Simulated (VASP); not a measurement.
# HfO2 (Fm-3m) in VASP: further runs

Runs on HfO2. Level: PBEsol. Tasks: single point.

Program: VASP 6.6.1. These are calculated values, not measurements. Logs are shortened: lines on timing, memory, paths and dates and some standing lists are left out, and cuts for length are marked.

**1. The structure**

The structure is cubic, space group Fm-3m (No. 225). The conventional cell has a = 5.019 Å, b = 5.019 Å, c = 5.019 Å, α = 90.00°, β = 90.00°, γ = 90.00°. Hf (site symmetry m-3m) has 8 O at 2.17 Å as nearest neighbours. O (site symmetry -43m) is surrounded by 4 Hf at 2.17 Å.

Measurements of this composition are mostly on another form, of space group No. 14.

**2. Single point, PBEsol**

The input, INCAR:

```
PREC     = Accurate       # precision mode
ENCUT    = 700            # plane-wave cutoff, eV
EDIFF    = 1E-7           # SCF threshold, eV
ISMEAR   = 0              # smearing method
SIGMA    = 0.02           # smearing width, eV
LREAL    = False          # projectors in reciprocal space
LASPH    = True           # aspherical terms in the spheres
NELM     = 100            # most SCF steps
ALGO     = Fast           # electronic algorithm
ISIF     = 2              # what is computed and relaxed
LWAVE    = False          # write WAVECAR
LCHARG   = False          # write CHGCAR
GGA      = PS             # functional
```

The input, KPOINTS:

```
Automatic mesh
0
Gamma
  8 8 8
```

The input, POSCAR:

```
HfO2
1.0
    0.0000000000      2.5093900000      2.5093900000
    2.5093900000      0.0000000000      2.5093900000
    2.5093900000      2.5093900000      0.0000000000
Hf O
1 2
Direct
    0.0000000000      0.0000000000      0.0000000000
    0.7500000000      0.7500000000      0.7500000000
    0.2500000000      0.2500000000      0.2500000000
```

Potentials or basis: VASP PAW PBE potentials, release 64 (Hf_pv, O).

Launch:

```console
$ cat potpaw_PBE.64/Hf_pv/POTCAR potpaw_PBE.64/O/POTCAR > POTCAR
$ mpirun -np 1 vasp_std > vasp.out
```

OUTCAR:

```text
PREC = Accurate
   ENCUT = 700
   EDIFF = 1E-7
   ISMEAR = 0
   LREAL = False
   LASPH = True
   NELM = 100
   ISIF = 2
   GGA = PS

 ion  position               nearest neighbor table
   1  0.000  0.000  0.000-   2 2.17   2 2.17   2 2.17   2 2.17   3 2.17   3 2.17   3 2.17   3 2.17

   2  0.750  0.750  0.750-   1 2.17   1 2.17   1 2.17   1 2.17
   3  0.250  0.250  0.250-   1 2.17   1 2.17   1 2.17   1 2.17

  LATTYP: Found a face centered cubic cell.
 ALAT       =     5.0187800000

  Lattice vectors:

 A1 = (   0.0000000000,   2.5093900000,   2.5093900000)
 A2 = (   2.5093900000,   0.0000000000,   2.5093900000)
 A3 = (   2.5093900000,   2.5093900000,   0.0000000000)

Analysis of symmetry for initial positions (statically):
=====================================================================
 Subroutine PRICEL returns:
 Original cell was already a primitive cell.

 Routine SETGRP: Setting up the symmetry group for a
 face centered cubic supercell.

 Subroutine GETGRP returns: Found 48 space group operations
 (whereof 48 operations were pure point group operations)
 out of a pool of 48 trial point group operations.

The static configuration has the point symmetry O_h .

Analysis of symmetry for dynamics (positions and initial velocities):
=====================================================================
 Subroutine PRICEL returns:
 Original cell was already a primitive cell.

 Routine SETGRP: Setting up the symmetry group for a
 face centered cubic supercell.

 Subroutine GETGRP returns: Found 48 space group operations
 (whereof 48 operations were pure point group operations)
 out of a pool of 48 trial point group operations.

The dynamic configuration has the point symmetry O_h .

 Subroutine INISYM returns: Found 48 space group operations
 (whereof 48 operations are pure point group operations),
 and found     1 'primitive' translations

----------------------------------------------------------------------------------------

                                     Primitive cell

  volume of cell :      31.6034

  direct lattice vectors                    reciprocal lattice vectors
     0.000000000  2.509390000  2.509390000    -0.199251611  0.199251611  0.199251611
     2.509390000  0.000000000  2.509390000     0.199251611 -0.199251611  0.199251611
     2.509390000  2.509390000  0.000000000     0.199251611  0.199251611 -0.199251611

  length of vectors
     3.548813371  3.548813371  3.548813371     0.345113914  0.345113914  0.345113914

  position of ions in fractional coordinates (direct lattice)
     0.000000000  0.000000000  0.000000000
     0.750000000  0.750000000  0.750000000
     0.250000000  0.250000000  0.250000000

  ion indices of the primitive-cell ions
   primitive index   ion index
                 1           1
                 2           2
                 3           3

----------------------------------------------------------------------------------------

 KPOINTS: Automatic mesh

Automatic generation of k-mesh.
 Grid dimensions read from file:
 generate k-points for:    8    8    8

 Generating k-lattice:

  Cartesian coordinates                     Fractional coordinates (reciprocal lattice)
    -0.024906451  0.024906451  0.024906451     0.125000000  0.000000000  0.000000000
     0.024906451 -0.024906451  0.024906451     0.000000000  0.125000000  0.000000000
     0.024906451  0.024906451 -0.024906451     0.000000000  0.000000000  0.125000000

  Length of vectors
     0.043139239  0.043139239  0.043139239

  Shift w.r.t. Gamma in fractional coordinates (k-lattice)
     0.000000000  0.000000000  0.000000000

 Subroutine IBZKPT returns following result:
 ===========================================

 Found     29 irreducible k-points:

 Following reciprocal coordinates:
            Coordinates               Weight
  0.000000  0.000000  0.000000      1.000000
  0.125000  0.000000  0.000000      8.000000
  0.250000  0.000000  0.000000      8.000000
  0.375000  0.000000  0.000000      8.000000
  0.500000  0.000000  0.000000      4.000000
  0.125000  0.125000  0.000000      6.000000
[... 16 lines left out ...]
  0.500000  0.250000  0.125000     48.000000
 -0.375000  0.250000  0.125000     24.000000
 [... further k-points ...]
   k-points           NKPTS =     29   k-points in BZ     NKDIM =     29   number of bands    NBANDS=     15
   number of dos      NEDOS =    301   number of ions     NIONS =      3
   total plane-waves  NPLWV =  32768
   dimension x,y,z NGX =    32 NGY =   32 NGZ =   32
   dimension x,y,z NGXF=    64 NGYF=   64 NGZF=   64
   ions per type =               1   2
   NGX,Y,Z   is equivalent  to a cutoff of  14.99, 14.99, 14.99 a.u.
   NGXF,Y,Z  is equivalent  to a cutoff of  29.98, 29.98, 29.98 a.u.
 SYSTEM =  unknown system
   PREC   = accura    normal or accurate (medium, high low for compatibility)
   ISTART =      0    job   : 0-new  1-cont  2-samecut
   ICHARG =      2    charge: 1-file 2-atom 10-const
   ISPIN  =      1    spin polarized calculation?
   LNONCOLLINEAR =      F non collinear calculations
   LSORBIT =      F    spin-orbit coupling
   LASPH  =      T    aspherical Exc in radial PAW
   ENCUT  =  700.0 eV  51.45 Ry    7.17 a.u.   7.66  7.66  7.66*2*pi/ulx,y,z
   NELM   =    100;   NELMIN=  2; NELMDL= -5     # of ELM steps
   EDIFF  = 0.1E-06   stopping-criterion for ELM
   LREAL  =      F    real-space projection
   EDIFFG = 0.1E-05   stopping-criterion for IOM
   NSW    =      0    number of steps for IOM
   IBRION =     -1    ionic relax: 0-MD 1-quasi-New 2-CG
   NFREE  =      0    steps in history (QN), initial steepest desc. (CG)
   ISIF   =      2    stress and relaxation
   ISYM   =      2    0-nonsym 1-usesym 2-fastsym
   POTIM  = 0.5000    time-step for ionic-motion
   TEBEG  =    0.0;   TEEND  =   0.0 temperature during run
   PSTRESS=    0.0 pullay stress
   NELECT =      22.0000    total number of electrons
   NUPDOWN=      -1.0000    fix difference up-down
   EMIN   =  10.00;   EMAX   =-10.00  energy-range for DOS
   EFERMI =   0.00;   METHOD = LEGACY
   ISMEAR =     0;   SIGMA  =   0.02  broadening in eV -4-tet -1-fermi 0-gaus
   EFERMI_NEDOS =   21; number of points for ismear=-14 and -15
   IALGO  =     68    algorithm
   IMIX   =      4    mixing-type and parameters
     AMIX     =   0.40;   BMIX     =  1.00
     AMIX_MAG =   1.60;   BMIX_MAG =  1.00
  volume/ion in A,a.u.               =      10.53        71.09
  Fermi-wavevector in a.u.,A,eV,Ry     =   1.450900  2.741804 28.641782  2.105112
  Thomas-Fermi vector in A             =   2.568459
   LORBIT       =      0    0 simple, 1 ext, 2 COOP (PROOUT), +10 PAW based schemes
   GGA     = PS    functional components
   LHFCALC =     F    Hartree Fock is set to
   AEXX    =    0.0000 exact exchange contribution
   IVDW    =     0    specifies the selected vdW correction
   LEPSILON=     F    determine dielectric tensor
   LRPA    =     F    only Hartree local field effects (RPA)
 non-spin polarized calculation
 RMM-DIIS sequential band-by-band and
 Gauss-broadening in eV      SIGMA  =   0.02
  energy-cutoff  :      700.00
  volume of cell :       31.60
 maximum number of plane-waves:      1363
   NGX = 15   NGY = 15   NGZ = 15

 number of electron      21.9999999 magnetization

 Free energy of the ion-electron system (eV)
  ---------------------------------------------------
  ext. energy  EPLUGINS =         0.00000000
  ---------------------------------------------------
  free energy    TOTEN  =       -31.64813206 eV

  energy without entropy =      -31.64813206  energy(sigma->0) =      -31.64813206

 E-fermi :   4.5528     XC(G=0): -12.2677

 val. band max:        4.3912893625   @ k =   0.5000   0.5000   0.0000
 cond. band min:       8.1438075205   @ k =   0.5000   0.5000   0.0000
 fundamental gap:      3.7525181580
 Fermi energy:         4.5527974852

 k-point     1 :       0.0000    0.0000    0.0000
  band No.  band energies     occupation
      1     -25.0951      2.00000
      2     -25.0951      2.00000
      3     -25.0951      2.00000
      4     -14.4874      2.00000
      5     -11.2319      2.00000
      6      -1.2004      2.00000
      7      -1.2004      2.00000
      8      -1.2004      2.00000
      9       3.7595      2.00000
     10       3.7595      2.00000
     11       3.7595      2.00000
     12       8.2428      0.00000
     13       8.2428      0.00000
     14      10.2835      0.00000
     15      15.1994      0.00000

 k-point     2 :       0.1250    0.0000    0.0000
  band No.  band energies     occupation
      1     -25.1753      2.00000
      2     -25.1037      2.00000
      3     -25.1037      2.00000
      4     -14.2585      2.00000
      5     -11.4196      2.00000
      6      -1.0428      2.00000
      7      -1.0428      2.00000
      8      -0.7538      2.00000
      9       3.2911      2.00000
     10       3.4552      2.00000
     11       3.4552      2.00000
     12       8.5606      0.00000
     13       8.5606      0.00000
     14      10.8978      0.00000
     15      14.4320      0.00000

 k-point     3 :       0.2500    0.0000    0.0000
  band No.  band energies     occupation
      1     -25.3600      2.00000
      2     -25.1243      2.00000
      3     -25.1243      2.00000
      4     -13.7227      2.00000
      5     -11.7869      2.00000
      6      -0.6554      2.00000
      7      -0.6554      2.00000
      8       0.2742      2.00000
      9       2.3648      2.00000
     10       2.9116      2.00000
     11       2.9116      2.00000
     12       9.0302      0.00000
     13       9.0302      0.00000
     14      11.5029      0.00000
     15      13.8739      0.00000
[... 343 lines left out ...]
 k-point    23 :       0.5000    0.2500    0.1250
  band No.  band energies     occupation
      1     -25.5005      2.00000
      2     -25.2737      2.00000
      3     -25.1742      2.00000
      4     -12.8511      2.00000
      5     -12.2076      2.00000
      6      -0.6562      2.00000
      7      -0.0786      2.00000
      8       0.4740      2.00000
      9       2.2066      2.00000
     10       2.4821      2.00000
     11       3.4280      2.00000
     12       8.9108      0.00000
     13       9.4875      0.00000
     14      11.7933      0.00000
     15      12.7225      0.00000

 k-point    24 :      -0.3750    0.2500    0.1250
  band No.  band energies     occupation
      1     -25.5335      2.00000
      2     -25.2997      2.00000
      3     -25.1858      2.00000
      4     -12.7785      2.00000
      5     -12.1508      2.00000
      6      -0.6604      2.00000
      7      -0.2595      2.00000
      8       0.7132      2.00000
      9       2.0920      2.00000
     10       2.9767      2.00000
     11       3.1042      2.00000
     12       9.0067      0.00000
     13       9.4540      0.00000
     14      11.6359      0.00000
     15      12.7114      0.00000

 [... further k-points ...]
[... 5 lines left out ...]
  --------------------------------------------------------------------------------------
  -------------------------------------------------------------------------------------
  Total       -0.0027203     -0.0027203     -0.0027203      0.0000000      0.0000000     -0.0000000
  in kB       -0.1379102     -0.1379102     -0.1379102      0.0000000      0.0000000     -0.0000000
  external PRESSURE =      -0.1379102 kB  Pullay stress =       0.0000000 kB

 VOLUME and BASIS-vectors are now :
 -----------------------------------------------------------------------------
  energy-cutoff  :      700.00
  volume of cell :       31.60
      direct lattice vectors                 reciprocal lattice vectors
     0.000000000  2.509390000  2.509390000    -0.199251611  0.199251611  0.199251611
     2.509390000  0.000000000  2.509390000     0.199251611 -0.199251611  0.199251611
     2.509390000  2.509390000  0.000000000     0.199251611  0.199251611 -0.199251611

 POSITION                                       TOTAL-FORCE (eV/Angst)
 -----------------------------------------------------------------------------------
      0.00000      0.00000      0.00000        -0.000000      0.000000      0.000000
      3.76408      3.76408      3.76408         0.000000      0.000000      0.000000
      1.25469      1.25469      1.25469        -0.000000     -0.000000     -0.000000
 -----------------------------------------------------------------------------------
    total drift:                                0.000000     -0.000000      0.000000

  FREE ENERGIE OF THE ION-ELECTRON SYSTEM (eV)
  ---------------------------------------------------
  free  energy   TOTEN  =       -31.6481320574 eV

  energy  without entropy=      -31.6481320574  energy(sigma->0) =      -31.64813206
```

Wall time 47 s (1 thread of Intel Xeon Platinum 8375C at 2.90GHz (Ice Lake), shared host); peak memory 0.19 GiB.

Results:

```
Free energy            : -31.6481 eV
Pressure               : 0.0 GPa
Band gap on the k mesh : 3.75 eV, direct
```

Caveat: the PAW data sets were made with another functional, which shifts forces and pressure a little; spin-orbit coupling is left out, which moves the levels of the heavy elements.

**3. Single point, PBEsol**

INCAR, as its differences from that of step 2:

```diff
@@ -1,3 +1,3 @@
 PREC     = Accurate       # precision mode
-ENCUT    = 700            # plane-wave cutoff, eV
+ENCUT    = 520            # plane-wave cutoff, eV
 EDIFF    = 1E-7           # SCF threshold, eV
```

The input, KPOINTS:

```
Automatic mesh
0
Gamma
  12 12 12
```

POSCAR is that of step 2.

Potentials or basis: VASP PAW PBE potentials, release 64 (Hf_pv, O).

Launch:

```console
$ cat potpaw_PBE.64/Hf_pv/POTCAR potpaw_PBE.64/O/POTCAR > POTCAR
$ mpirun -np 1 vasp_std > vasp.out
```

Run time: 89 s. Hardware: 1 thread of Intel Xeon Platinum 8375C at 2.90GHz (Ice Lake), shared host; peak memory 0.17 GiB.

It converged, with:

| Item | Value |
| --- | --- |
| Free energy | -31.6369 eV |
| Pressure | 0.3 GPa |
| Band gap on the k mesh | 3.75 eV, direct |

Levels at points of the mesh, in eV from the valence-band top:
```
           k point  band 8  band 9  band 10  band 11  band 12  band 13  band 14  band 15
(0.00, 0.00, 0.00)   -5.59   -0.63    -0.63    -0.63     3.85     3.85     5.89    10.81
(0.50, 0.00, 0.00)   -3.13   -2.84    -1.89    -1.89     4.63     4.63     7.25     8.94
(0.50, 0.50, 0.00)   -3.57   -1.60    -1.60     0.00     3.75     5.59     6.88     8.41
```

Caveat: the PAW data sets were made with another functional, which shifts forces and pressure a little; spin-orbit coupling is left out, which moves the levels of the heavy elements.
